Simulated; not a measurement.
How long does this run take?

```yaml
crystal:
  lattice:
    - [4.9307837218, 0.0, 0.0]
    - [0.0, 8.17971366, 0.0]
    - [-2.3780493166, 0.0, 4.4040313598]
  atoms:
    - { symbol: Si, position: [0.58146214, 0.9377826, 0.34949101] }
    - { symbol: Si, position: [0.74575334, 0.56365971, 0.3062191] }
    - { symbol: Si, position: [0.41853786, 0.4377826, 0.65050899] }
    - { symbol: Si, position: [0.25424666, 0.06365971, 0.6937809] }
    - { symbol: O, position: [0.45117988, 0.94626616, 0.59021594] }
    - { symbol: O, position: [0.65077594, 0.75068899, 0.3094447] }
    - { symbol: O, position: [0.10910545, 0.54541515, 0.53409971] }
    - { symbol: O, position: [0.67750332, 0.51128639, 0.96943849] }
    - { symbol: O, position: [0.54882012, 0.44626616, 0.40978406] }
    - { symbol: O, position: [0.34922406, 0.25068899, 0.6905553] }
    - { symbol: O, position: [0.89089455, 0.04541515, 0.46590029] }
    - { symbol: O, position: [0.32249668, 0.01128639, 0.03056151] }
kpoints:
  mp_grid: { grid: [5, 3, 5] }
scf:
  occupations: { method: fermi_dirac, width: 0.02 }
hamiltonian:
  xc: r2scan
  pseudopotentials: { kind: paw }
output:
  forces: true
  stress: true
  populations: true
  efg: { quadrupole_moments_barn: { O: -0.02558 }, contact_densities: true }
```

```sh
dft run input.yaml --threads 1 --pin off --max-ram 2560MiB --backend cpu --events-out ev --progress --plain --runs-dir out
```

It runs on 1 thread of Arm Neoverse V1 (aarch64; 8 cores open to the job, memory cap 2.5 GiB, no GPU), a shared host with a load of 0.6 a core.

Task: How much time and memory should be set aside?

Result: About 63 s of wall time (63 s of CPU time) and 0.75 GiB. The run holds 64 valence electrons in 44 bands, about 4507 plane waves a k-point and 26 irreducible k-points, and took 8 SCF iterations. Times on a shared host vary by tens of per cent.
